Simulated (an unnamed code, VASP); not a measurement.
**NiI2: VASP beside the unnamed code**

Aim: how closely do two programs agree when they are given the same cell, functional and k mesh? Other levels of theory on this material are compared in a session of their own.

Calculated with the unnamed code; plane waves, with VASP 6.6.1 beside it; band structure at PBEsol, spin-orbit coupling.

**1. Starting point**

It takes space group R-3m (No. 166, trigonal). Conventional cell: a = 3.955 Å, b = 3.955 Å, c = 21.024 Å, α = 90.00°, β = 90.00°, γ = 120.00°. Nearest to Ni lie 6 I at 2.75 Å. Nearest to I lie 3 Ni at 2.75 Å. Farther neighbours and most contacts between anions are not listed.

Structure file:

```cif
data_structure
_symmetry_space_group_name_H-M 'R-3m:H'
_symmetry_Int_Tables_number 166
_cell_length_a 3.9550
_cell_length_b 3.9550
_cell_length_c 21.0242
_cell_angle_alpha 90.000
_cell_angle_beta 90.000
_cell_angle_gamma 120.000
_cell_volume 284.80
loop_
_atom_site_label
_atom_site_type_symbol
_atom_site_symmetry_multiplicity
_atom_site_Wyckoff_symbol
_atom_site_fract_x
_atom_site_fract_y
_atom_site_fract_z
_atom_site_occupancy
Ni1 Ni 3 a 0.00000 0.00000 0.00000 1
I1 I 6 c 0.00000 0.00000 0.26046 1
```

**2. VASP: band structure, PBEsol, spin-orbit coupling**

With cell and atoms fixed, the geometry can't cause a difference; cores, projectors, grids and the points listed under the comparison can.

Lines of VASP's logs that name or quote its potential files are left out.

Contents of INCAR:

```
SYSTEM = NiI2
PREC = Accurate
ENCUT = 400
EDIFF = 1E-06
NELM = 100
ISMEAR = 0
SIGMA = 0.02
LREAL = .FALSE.
ALGO = Normal
GGA = PS
LNONCOLLINEAR = .TRUE.
MAGMOM = 0 0 1.43 0 0 0.19 0 0 0.19
NBANDS = 36
GGA_COMPAT = .FALSE.
LASPH = .TRUE.
LSORBIT = .TRUE.
LORBMOM = .TRUE.
ISYM = -1
LMAXMIX = 4
LORBIT = 11
LWAVE = .FALSE.
LCHARG = .FALSE.
KPAR = 4
```

Contents of POSCAR:

```
NiI2
1.0
    1.9774933459      1.1417063156      7.0080800054
   -1.9774933459      1.1417063156      7.0080800054
    0.0000000000     -2.2834126311      7.0080800054
Ni I
1 2
Direct
    0.0000000000      0.0000000000      0.0000000000
    0.2604615500      0.2604615500      0.2604615500
    0.7395384500      0.7395384500      0.7395384500
```

Contents of KPOINTS:

```
Automatic mesh
0
Gamma
6 6 6
0 0 0
```

Contents of KPOINTS_OPT:

```
Line mode
16
Line-mode
Reciprocal
  0.00000000   0.00000000   0.00000000 GAMMA
  0.50000000   0.00000000   0.00000000 L

  0.50000000   0.00000000   0.00000000 L
  0.50000000   0.18436040  -0.18436040 B1

  0.81563960   0.50000000   0.18436040 B
  0.50000000   0.50000000   0.50000000 Z

  0.50000000   0.50000000   0.50000000 Z
  0.00000000   0.00000000   0.00000000 GAMMA

  0.00000000   0.00000000   0.00000000 GAMMA
  0.34218020   0.00000000  -0.34218020 X

  0.65781980   0.34218020   0.00000000 Q
  0.50000000   0.50000000   0.00000000 F

  0.50000000   0.50000000   0.00000000 F
  0.65781980   0.65781980   0.18436040 P1

  0.65781980   0.65781980   0.18436040 P1
  0.50000000   0.50000000   0.50000000 Z

  0.50000000   0.00000000   0.00000000 L
  0.81563960   0.34218020   0.34218020 P
```

Potentials, in the order of the species: Ni and I (PBE family, release 64).

The run is started by

```bash
$ mpirun -np 4 vasp_ncl
```

Numbers of over 12 decimals in the logs are rounded to 6 here.

What it wrote:

```text
[banner, memory and clock lines left out]
running    4 mpi-ranks, on    1 nodes
 distrk:  each k-point on    1 cores,    4 groups
 distr:  one band on    1 cores,    1 groups

 POSCAR found type information on POSCAR NiI
 POSCAR found :  2 types and       3 ions
|                                                                             |
|               ----> ADVICE to this user running VASP <----                  |
|                                                                             |
|     You enforced a specific xc type in the INCAR file but a different       |
|     [... a line on the potential file left out ...]
|     I HOPE YOU KNOW WHAT YOU ARE DOING!                                     |
|                                                                             |

 LDA part: xc-table for (Slater+PW92), standard interpolation
 POSCAR, INCAR and KPOINTS ok, starting setup
 FFT: planning ... GRIDC
 FFT: planning ... GRID_SOFT
 FFT: planning ... GRID
 WAVECAR not read
 entering main loop
       N       E                     dE             d eps       ncg     rms          rms(c)
DAV:   1     0.149736735205E+03    0.14974E+03   -0.78903E+03 15552   0.967E+02
DAV:   2     0.534173983962E+01   -0.14439E+03   -0.13555E+03 16412   0.238E+02
DAV:   3    -0.103591352323E+02   -0.15701E+02   -0.15142E+02 19136   0.895E+01
DAV:   4    -0.109420520791E+02   -0.58292E+00   -0.58148E+00 20288   0.183E+01
DAV:   5    -0.109555058748E+02   -0.13454E-01   -0.13450E-01 19288   0.311E+00    0.127E+01
DAV:   6    -0.123028551096E+02   -0.13473E+01   -0.16064E+01 17840   0.853E+01    0.217E+01
DAV:   7    -0.100988165543E+02    0.22040E+01   -0.51239E+00 18868   0.643E+01    0.504E+00
DAV:   8    -0.102406349506E+02   -0.14182E+00   -0.12010E+00 20788   0.138E+01    0.328E+00
DAV:   9    -0.101805092443E+02    0.60126E-01   -0.16652E-01 20172   0.998E+00    0.107E+00
DAV:  10    -0.101825289748E+02   -0.20197E-02   -0.22757E-02 20996   0.150E+00    0.612E-01
DAV:  11    -0.101830461641E+02   -0.51719E-03   -0.67202E-03 17324   0.115E+00    0.293E-01
DAV:  12    -0.101829117849E+02    0.13438E-03   -0.39334E-03 16136   0.533E-01    0.197E-01
DAV:  13    -0.101829199438E+02   -0.81589E-05   -0.12319E-03 16744   0.331E-01    0.678E-02
DAV:  14    -0.101831862625E+02   -0.26632E-03   -0.32979E-03 16056   0.439E-01    0.875E-02
[...]
DAV:  24    -0.101829105504E+02   -0.17271E-05   -0.97025E-05 15876   0.828E-02    0.149E-02
DAV:  25    -0.101829070124E+02    0.35381E-05   -0.62637E-05 15976   0.648E-02    0.862E-03
DAV:  26    -0.101829061756E+02    0.83674E-06   -0.52933E-05 15828   0.616E-02    0.836E-03
DAV:  27    -0.101829072895E+02   -0.11139E-05   -0.42419E-05 15888   0.525E-02    0.116E-02
DAV:  28    -0.101829064065E+02    0.88301E-06   -0.42277E-05 15880   0.546E-02    0.685E-03
DAV:  29    -0.101829052066E+02    0.11999E-05   -0.23328E-05 15836   0.405E-02    0.449E-03
DAV:  30    -0.101829048101E+02    0.39650E-06   -0.11058E-05 16188   0.280E-02    0.319E-03
DAV:  31    -0.101829049591E+02   -0.14903E-06   -0.99379E-06 15832   0.266E-02
   1 F= -.10182905E+02 E0= -.10182719E+02  d E =-.372017E-03  mag=    -0.0010    -0.0001     1.8942
 Start KPOINTS_OPT (optional k-point list driver)
k-point batch [1-144\144]
       N       E                     dE             ncg
DAV:   1     0.227846007767E+05   -0.42697E+05    10368
DAV:   2     0.248210621051E+04   -0.20302E+05    11180
DAV:   3     0.305979124080E+03   -0.21761E+04    12404
DAV:   4     0.229951077755E+03   -0.76028E+02    13088
DAV:   5     0.228182082352E+03   -0.17690E+01    13076
DAV:   6     0.228126583230E+03   -0.55499E-01    13620
DAV:   7     0.228123531884E+03   -0.30513E-02    14372
DAV:   8     0.228123516336E+03   -0.15547E-04     9860
DAV:   9     0.228123515474E+03   -0.86202E-06     7848
```

Parts of OUTCAR (step 2):

```text
ion  position               nearest neighbor table
   1  0.000  0.000  0.000-   3 2.75   2 2.75   3 2.75   3 2.75   2 2.75   2 2.75
   2  0.260  0.260  0.260-   1 2.75   1 2.75   1 2.75
   3  0.740  0.740  0.740-   1 2.75   1 2.75   1 2.75

 Found    216 irreducible k-points:

   k-points           NKPTS =    216   k-points in BZ     NKDIM =    216   number of bands    NBANDS=     36

   dimension x,y,z NGX =    48 NGY =   48 NGZ =   48
   dimension x,y,z NGXF=    96 NGYF=   96 NGZF=   96

   ENCUT  =  400.0 eV  29.40 Ry    5.42 a.u.  12.02 12.02 12.02*2*pi/ulx,y,z

   NELECT =      24.0000    total number of electrons

 k-points in reciprocal lattice and weights: Automatic mesh
   0.00000000  0.00000000  0.00000000       0.005
   0.16666667 -0.00000000  0.00000000       0.005
   0.33333333 -0.00000000 -0.00000000       0.005
   0.50000000 -0.00000000  0.00000000       0.005
  -0.33333333  0.00000000  0.00000000       0.005
  -0.16666667  0.00000000  0.00000000       0.005
  -0.00000000  0.16666667  0.00000000       0.005
   0.16666667  0.16666667  0.00000000       0.005
   0.33333333  0.16666667 -0.00000000       0.005
[...]
-0.33333333 -0.16666667 -0.16666667       0.005
  -0.16666667 -0.16666667 -0.16666667       0.005

 average (electrostatic) potential at core
       1 -87.1459       2 -91.8237       3 -91.8237

 E-fermi :   4.2018

 k-point     1 :       0.0000    0.0000    0.0000
  band No.  band energies     occupation
    ...
     20       3.4282      1.00000
     21       3.4470      1.00000
     22       3.6735      1.00000
     23       3.6798      1.00000
     24       4.2005      0.53516
     25       4.7042      0.00000
     26       5.0836      0.00000
     27       7.2306      0.00000
     28       7.4154      0.00000
     29       8.1802      0.00000
    ...

 k-point     2 :       0.1667   -0.0000    0.0000
  band No.  band energies     occupation
    ...
     20       3.0626      1.00000
     21       3.2077      1.00000
     22       3.3487      1.00000
     23       3.4604      1.00000
     24       3.8376      1.00000
     25       4.3697      0.00000
     26       4.7875      0.00000
     27       8.1648      0.00000
     28       8.3906      0.00000
     29       8.7525      0.00000
    ...

 k-point     3 :       0.3333   -0.0000   -0.0000
  band No.  band energies     occupation
    ...
     20       2.7695      1.00000
     21       3.0269      1.00000
     22       3.1339      1.00000
     23       3.2841      1.00000
     24       3.6642      1.00000
     25       4.3922      0.00000
     26       4.6974      0.00000
     27       7.3705      0.00000
     28       7.6106      0.00000
     29       9.1104      0.00000
    ...

  Total       -1.6994396     -1.6994788     -1.6762867      0.0000138      0.0000012      0.0000255
  in kB      -28.6811518    -28.6818130    -28.2904032      0.0002333      0.0000195      0.0004299
  external PRESSURE =     -28.5511227 kB  Pullay stress =       0.0000000 kB

  energy-cutoff  :      400.00
  volume of cell :       94.93
      direct lattice vectors                 reciprocal lattice vectors
     1.977493346  1.141706316  7.008080005     0.252845351  0.145980332  0.047564145
    -1.977493346  1.141706316  7.008080005    -0.252845351  0.145980332  0.047564145
     0.000000000 -2.283412631  7.008080005     0.000000000 -0.291960663  0.047564145

 POSITION                                       TOTAL-FORCE (eV/Angst)
 -----------------------------------------------------------------------------------
      0.00000      0.00000      0.00000         0.000003     -0.000012      0.000008
      0.00000      0.00000      5.47601         0.000058      0.000007      0.457468
      0.00000      0.00000     15.54823        -0.000060      0.000005     -0.457475
 -----------------------------------------------------------------------------------
    total drift:                                0.000020      0.000006     -0.000001

  FREE ENERGIE OF THE ION-ELECTRON SYSTEM (eV)
  ---------------------------------------------------
  free  energy   TOTEN  =       -10.1829049591 eV

  energy  without entropy=      -10.1825329417  energy(sigma->0) =      -10.18271895

 orbital moment (x)

 # of ion     p       d       tot
 ----------------------------------------
  1         0.000  -0.000  -0.000
  2        -0.000   0.000  -0.000
  3        -0.000   0.000  -0.000
 ----------------------------------------
           -0.000  -0.000  -0.000

 orbital moment (y)

 orbital moment (z)

 # of ion     p       d       tot
 ----------------------------------------
  1        -0.000   0.079   0.079
  2         0.009  -0.000   0.009
  3         0.009  -0.000   0.009
 ----------------------------------------
            0.018   0.078   0.097

 Spin-Orbit-Coupling matrix elements
 Ion:    1  E_soc:     -0.0104286
 Ion:    2  E_soc:     -0.2943218
 Ion:    3  E_soc:     -0.2943210

 total charge
# of ion       s       p       d       tot
------------------------------------------
    1        0.335   0.312   8.275   8.922
    2        1.514   2.711   0.030   4.254
    3        1.514   2.711   0.030   4.254
--------------------------------------------------
tot          3.362   5.734   8.334  17.430

 magnetization (x)
# of ion       s       p       d       tot
------------------------------------------
    1        0.000   0.000  -0.001  -0.001
    2       -0.000  -0.000  -0.000  -0.000
    3        0.000  -0.000  -0.000  -0.000
--------------------------------------------------
tot         -0.000  -0.000  -0.001  -0.001

 magnetization (y)
# of ion       s       p       d       tot
------------------------------------------
    1       -0.000  -0.000  -0.000  -0.000
    2        0.000  -0.000  -0.000  -0.000
    3        0.000  -0.000  -0.000   0.000
--------------------------------------------------
tot          0.000  -0.000  -0.000  -0.000

 magnetization (z)
# of ion       s       p       d       tot
------------------------------------------
    1       -0.002  -0.003   1.194   1.190
    2        0.012   0.218   0.002   0.232
    3        0.012   0.218   0.002   0.232
--------------------------------------------------
tot          0.023   0.433   1.198   1.653

[... 3 further parts left out ...]
```

At this level the cell is under a tension of 2.9 GPa, so at these settings it is away from equilibrium.

(Part 1 of 2 ends here.)

[Lines on the potential files, build, host, timing and source positions are cut from VASP's logs without a mark.]

[Logs are printed without paths, hosts, clocks, repeated set-up lines and the standing remarks that a program may print on its own settings, such as how far it seeks lower states.]

[Hosts, paths, dates, database ids (printed as entryN), source tags and the programs' standing remarks are cut or masked in the printed files.]
